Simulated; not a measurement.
## ZrO2: density of states with r2SCAN+U

Crystal: ZrO2.

```
CELL_PARAMETERS angstrom
5.42060 0.00000 0.00000
-1.93807 5.06841 0.00000
-1.70992 -2.48582 4.88659
ATOMIC_POSITIONS crystal
Zr 0.50000 0.00000 0.00000
Zr 0.68254 0.81711 0.49966
Zr 0.31746 0.18289 0.50034
O 0.32644 0.82661 0.23045
O 0.87397 0.03165 0.28554
O 0.46460 0.62533 0.71211
O 0.12603 0.96835 0.71446
O 0.53540 0.37467 0.28789
O 0.67356 0.17339 0.76955
```

The cell comes from a database or a generator and needn't be the stable form of this composition.

| Quantity | Value |
| --- | --- |
| Program | unnamed code |
| Task | density of states |
| Functional | r2SCAN |
| Potentials or basis | built-in PAW |
| Cutoff | 500 eV (not typed: the program's choice for these potentials) |
| k mesh | 5 × 5 × 5 |
| Occupations | fermi-dirac, width 0.05 eV |
| Spin | no spin polarisation |
| Hubbard terms | Zr d U = 4 eV |
| Hubbard projectors | ortho-atomic (the default) |
| Double counting | fll (the default) |

```yaml
Pressure: 3.5 GPa
Largest_force: 0.120 eV/Å
Band_gap_on_the_k_mesh: 5.41 eV, indirect (least direct gap 5.60 eV)
```

Forces in eV/Å, atoms in the order of the input:
```
Zr   0.000  0.000  0.000
Zr   0.031 -0.035  0.002
Zr  -0.031  0.035 -0.002
O   -0.064 -0.090  0.025
O   -0.108 -0.046  0.007
O    0.018  0.119 -0.001
O    0.108  0.046 -0.007
O   -0.018 -0.119  0.001
O    0.064  0.090 -0.025
```

Stress tensor (GPa, compression positive):
```
 3.71 -0.53 -0.11
-0.53  3.26 -0.21
-0.11 -0.21  3.55
```

Levels at points of the mesh, in eV from the valence-band top:
| k point | band 32 | band 33 | band 34 | band 35 | band 36 | band 37 | band 38 | band 39 | band 40 | band 41 |
| --- | --- | --- | --- | --- | --- | --- | --- | --- | --- | --- |
| (0.00, 0.00, 0.00) | -1.03 | -0.54 | -0.46 | -0.07 | 0.00 | 5.60 | 5.99 | 6.33 | 6.61 | 6.63 |

States per cell in windows of 1 eV (zero at the valence-band top; states under -8 eV left out):
| from (eV) | total |
| --- | --- |
| -8.0 | 0.00 |
| -7.0 | 0.00 |
| -6.0 | 0.00 |
| -5.0 | 0.00 |
| -4.0 | 8.09 |
| -3.0 | 9.07 |
| -2.0 | 8.92 |
| -1.0 | 9.89 |
| 0.0 | 0.02 |
| 1.0 | 0.00 |
| 2.0 | 0.00 |
| 3.0 | 0.00 |
| 4.0 | 0.00 |
| 5.0 | 1.86 |
| 6.0 | 10.50 |
| 7.0 | 6.47 |

Eigenvalues of the final occupation matrices:
```
  site  spin  trace               eigenvalues
site 1     1   0.95  0.13 0.13 0.15 0.27 0.27
site 2     1   0.97  0.14 0.16 0.17 0.25 0.26
site 3     1   0.97  0.14 0.16 0.17 0.25 0.26
```

It took 38 s on 4 threads of Intel(R) Xeon(R) Platinum 8175M CPU @ 2.50GHz (Skylake/Cascade Lake) (shared host), peak memory 2.5 GiB.

Caveat: odd divisions of the mesh miss points on the zone boundary, where band edges often lie, so the gap on the mesh can be too wide; the PAW data sets come from PBE, with cores solved anew for the run's functional, which leaves a small shift of forces and pressure; the density of states is complete only up to the lowest level of the last band computed. A k mesh can miss the band edges.
